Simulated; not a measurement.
# NbIr: computed DOS

```yaml
crystal:
  lattice:
    - [2.84800, 0.00000, 0.00000]
    - [0.00000, 2.84800, 0.00000]
    - [0.00000, 0.00000, 3.86300]
  atoms:
    - { symbol: Nb, position: [0.50000, 0.50000, 0.50000] }
    - { symbol: Ir, position: [0.00000, 0.00000, 0.00000] }
```

The geometry is COD entry 2310164, unchecked; take it as a test cell.

No spin–orbit coupling, which matters for the heavy atoms here.

The calculation used an electronic-structure code, DFT, LDA, all-electron LAPW, scalar-relativistic.

Sampling and basis: a Γ-centred 14×14×11 k mesh, Fermi–Dirac smearing of 0.08 eV, basis error target 0.25 meV/atom, no spin polarisation.

States per eV and cell, averaged over 0.4 eV, from -8.6 to 6.8 eV, with energies (bin centres) from the Fermi level; empty bins are left out. The partial columns, the largest 5 alone, are projections on Löwdin-orthogonalised atomic shells (those that the program's projection atoms carry: the occupied ones and, for some elements, an empty d or f shell; other empty shells have no column), summed over atoms of an element. Weights on diffuse s and p shells depend on that basis and aren't pure angular character.

```tsv
E (eV)	total	Ir 5d	Nb 4d	Ir 6s	Nb 5s	Nb 4p
-8.5	0.01	0.00	0.00	0.00	0.01	0.00
-8.1	0.07	0.00	0.00	0.03	0.03	0.00
-7.7	0.12	0.00	0.00	0.05	0.05	0.00
-7.3	0.17	0.01	0.01	0.08	0.07	0.00
-6.9	0.23	0.01	0.01	0.11	0.08	0.00
-6.5	0.37	0.04	0.04	0.17	0.10	0.01
-6.1	0.89	0.20	0.23	0.32	0.11	0.01
-5.7	1.09	0.36	0.34	0.26	0.10	0.01
-5.3	1.86	0.85	0.59	0.25	0.13	0.01
-4.9	2.70	1.55	0.80	0.16	0.15	0.01
-4.5	3.05	1.93	0.81	0.06	0.19	0.02
-4.1	2.17	1.45	0.55	0.03	0.10	0.01
-3.7	2.29	1.65	0.52	0.03	0.03	0.02
-3.3	2.13	1.48	0.51	0.05	0.04	0.01
-2.9	2.52	1.83	0.50	0.09	0.04	0.02
-2.5	2.56	1.77	0.60	0.10	0.04	0.01
-2.1	2.95	2.09	0.65	0.08	0.06	0.01
-1.7	2.07	1.25	0.60	0.07	0.08	0.01
-1.3	1.84	0.92	0.68	0.05	0.11	0.01
-0.9	2.32	0.93	1.13	0.04	0.12	0.01
-0.5	2.39	0.90	1.24	0.04	0.09	0.01
-0.1	1.64	0.51	0.93	0.03	0.09	0.01
0.3	1.45	0.37	0.92	0.02	0.06	0.00
0.7	0.95	0.25	0.61	0.01	0.03	0.00
1.1	0.78	0.24	0.48	0.01	0.03	0.00
1.5	2.37	0.79	1.44	0.02	0.09	0.00
1.9	2.35	0.71	1.46	0.04	0.06	0.00
2.3	1.88	0.51	1.19	0.06	0.04	0.00
2.7	1.79	0.37	1.21	0.11	0.04	0.00
3.1	1.43	0.25	0.98	0.10	0.04	0.00
3.5	1.66	0.31	1.16	0.08	0.04	0.00
3.9	2.03	0.40	1.45	0.06	0.05	0.00
4.3	1.48	0.28	1.02	0.06	0.06	0.00
4.7	0.70	0.11	0.39	0.06	0.06	0.00
5.1	0.56	0.07	0.26	0.06	0.06	0.00
5.5	0.52	0.06	0.20	0.07	0.06	0.00
5.9	0.50	0.04	0.15	0.08	0.07	0.00
6.3	0.62	0.04	0.16	0.12	0.09	0.00
6.7	1.06	0.04	0.22	0.25	0.23	0.00
```

(1) Which of the resolved shells contributes most within 0.3 eV of the Fermi level?

(2) Where is the centre of the filled Ir 5d states between -14 eV and the top of the filled states?

Answers

(1) Nb 4d, with 59 % of all states there; Ir 5d follows with 29 %.

(2) -3.08 eV from the Fermi level.

Run time: the run behind this (2 atoms in its input) needed 65 s of wall time on one thread of AMD EPYC 9R45 (Zen 5), with a peak memory of 1.1 GiB. Launch command: `dft run input.yaml --threads 1 --pin off --max-ram 3072MiB --backend cpu --events-out ev --progress --plain --runs-dir out`. The host was shared, so the time is rough. The program was a development build.
